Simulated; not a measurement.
The calculation used DFT PBE, scalar-relativistic, plane waves, PAW. All cells share a 420 eV cutoff and Γ-centred k meshes spaced at most about 0.3 Å⁻¹ (about 0.25 or finer for metals, 2π included). No spin polarisation in the final relaxations.

Temperature and zero-point effects are left out.

Two forms of TiRu were relaxed alike.

A.

```cif
data_structure
_symmetry_space_group_name_H-M 'P-3m1'
_symmetry_Int_Tables_number 164
_cell_length_a 4.0786
_cell_length_b 4.0786
_cell_length_c 5.1566
_cell_angle_alpha 90.000
_cell_angle_beta 90.000
_cell_angle_gamma 120.000
_cell_volume 74.29
loop_
_atom_site_label
_atom_site_type_symbol
_atom_site_symmetry_multiplicity
_atom_site_Wyckoff_symbol
_atom_site_fract_x
_atom_site_fract_y
_atom_site_fract_z
_atom_site_occupancy
Ti1 Ti 2 d 0.33333 0.66667 0.65977 1
Ru1 Ru 2 d 0.33333 0.66667 0.16955 1
```

B.

```cif
data_structure
_symmetry_space_group_name_H-M 'Fm-3m'
_symmetry_Int_Tables_number 225
_cell_length_a 5.0666
_cell_length_b 5.0666
_cell_length_c 5.0666
_cell_angle_alpha 90.000
_cell_angle_beta 90.000
_cell_angle_gamma 90.000
_cell_volume 130.06
loop_
_atom_site_label
_atom_site_type_symbol
_atom_site_symmetry_multiplicity
_atom_site_Wyckoff_symbol
_atom_site_fract_x
_atom_site_fract_y
_atom_site_fract_z
_atom_site_occupancy
Ti1 Ti 4 a 0.00000 0.00000 0.00000 1
Ru1 Ru 4 b 0.50000 0.00000 0.00000 1
```

Question: Which is lower in energy, and by how much?

Answer: B is lower, by 109 meV/atom. A has space group P-3m1 (No. 164), 18.6 Å³/atom and no gap on its mesh; B has the rock salt type, space group Fm-3m (No. 225), 16.3 Å³/atom and no gap. Counting all near atoms (those within 1.25 times the shortest distance at each site; a plus sign parts nearer from farther groups), A has Ti 8, Ru 5+3 and B has Ti 6, Ru 6. The denser one is the lower, and pressure would at first widen the difference. Even the lower one lies +0.14 eV/atom against the reference forms of the elements (uncorrected), so neither is stable at this level. In A, Ti has 5 Ru at 2.51–2.63 Å and 3 Ti at 2.87 Å; around Ru lie 5 Ti at 2.51–2.63 Å and 3 Ru at 2.93 Å. In B, around Ti lie 6 Ru at 2.53 Å; Ru has 6 Ti at 2.53 Å. Both come from invented guesses. A third cell relaxed alike, in Pm-3m (a cell as deposited in COD), lies 0.89 eV/atom below the lower of the two.

Cells relaxed within their symmetry can be saddle points.

The preference for rock salt over the trigonal form is a ranking of two poor packings, and says little about how titanium and ruthenium actually bind. The third cell lies 0.89 eV/atom below B, far more than B's 0.14 eV/atom excess over the elements, so compound formation is clearly favourable in the right structure. This agrees with the known CsCl-type TiRu, which the Pm-3m cell presumably represents.

Joining an early and a late transition metal brings the d band to about half filling, where mainly bonding states are occupied, and strong Ti–Ru d hybridisation rewards many unlike neighbours. The CsCl type provides eight, with like atoms close enough to add to the bonding, whereas rock salt has only six and leaves the metal loosely packed. The trigonal form has five Ti–Ru contacts per atom and gives up further unlike contacts for Ti–Ti and Ru–Ru ones, which probably explains its higher energy. Stability of the Pm-3m cell against Ti–Ru phases of other compositions remains untested.

Timing: 3 of the runs behind this (PBE cell relaxation; inputs of 2 to 4 atoms) took 39 s to 3.6 min of wall time each, on one thread of AMD EPYC (Zen 3). Launch command: `dft run input.yaml --threads 1 --pin off --max-ram 2560MiB --backend cpu --events-out ev --progress --plain --runs-dir out`. The hosts were shared, so the times are rough. The program was a development build.
